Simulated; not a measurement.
**How the field gradients follow the size of the cell in WO₃**

Reference cell: a structure deposited in the COD, its atoms then relaxed with PBE in this cell.

```cif
data_WO3
_symmetry_space_group_name_H-M 'P2_1/c'
_symmetry_Int_Tables_number 14
_cell_length_a 5.2610
_cell_length_b 5.1280
_cell_length_c 7.6500
_cell_angle_alpha 90.000
_cell_angle_beta 92.050
_cell_angle_gamma 90.000
loop_
_atom_site_label
_atom_site_type_symbol
_atom_site_symmetry_multiplicity
_atom_site_Wyckoff_symbol
_atom_site_fract_x
_atom_site_fract_y
_atom_site_fract_z
W W 4 e 0.2550 0.2630 0.2863
O5 O 4 e 0.9584 0.0443 0.2083
O9 O 4 e 0.4494 0.9542 0.2084
O13 O 4 e 0.2519 0.3343 0.0077
```

One atom of each set is listed.

Computed with an electronic-structure code: DFT, PBE, plane waves and PAW (field gradients read without the response of the frozen cores, which leaves them typically 4 to 6 % off), scalar-relativistic, 420 eV cutoff, Γ-centred 4×4×3 k-points, Fermi–Dirac smearing 0.02 eV.

The cell is scaled uniformly, and the ions keep their fractional positions.

```tsv
V/V₀	W V_zz (η)	O5 V_zz (η)	O9 V_zz (η)	O13 V_zz (η)
0.96	15.30 (0.36)	3.56 (0.46)	4.06 (0.13)	2.41 (0.23)
1.00	?	?	?	?
1.02	13.77 (0.36)	4.22 (0.39)	4.68 (0.12)	2.81 (0.17)
1.04	13.33 (0.36)	4.43 (0.38)	4.88 (0.12)	2.95 (0.17)
```

Q: Fill in the row for V/V₀ = 1.00 (V_zz in 10²¹ V/m²).

A: W: 14.25 (0.36), O5: 4.01 (0.41), O9: 4.48 (0.12), O13: 2.67 (0.18). Worked for W: a power law through the other 3 rows, |V_zz| = 14.26 × (V/V₀)^-1.72, gives 14.26 at V/V₀ = 1.00, against 14.25 from the run (+0.1 %). Logarithmic slopes d ln|V_zz|/d ln V over the series: W -1.7, O5 2.7, O9 2.3, O13 2.5. Point charges on a uniformly scaled lattice would give −1; charge that moves in the bonds makes the difference.

The atoms aren't relaxed in the scaled cells (forces up to 0.97 eV/Å): every bond scales with the cell, where a real crystal would keep its stiff bonds nearly fixed.

At this cell the principal stresses reach 5 GPa in size with PBE, which can matter for small gradients. Without spin–orbit coupling the gradients at and beside W can be off by some per cent, at some sites by more.

Time and hardware: 4 timed runs behind this (inputs of 16 atoms) took 14 to 55 s of wall time each, on one thread of AMD EPYC 9R14 (Zen 4). Launch command: `dft run input.yaml --threads 1 --pin off --max-ram 3072MiB --backend cpu --events-out ev --progress --plain --runs-dir out`. The hosts were shared, and the program was a development build.
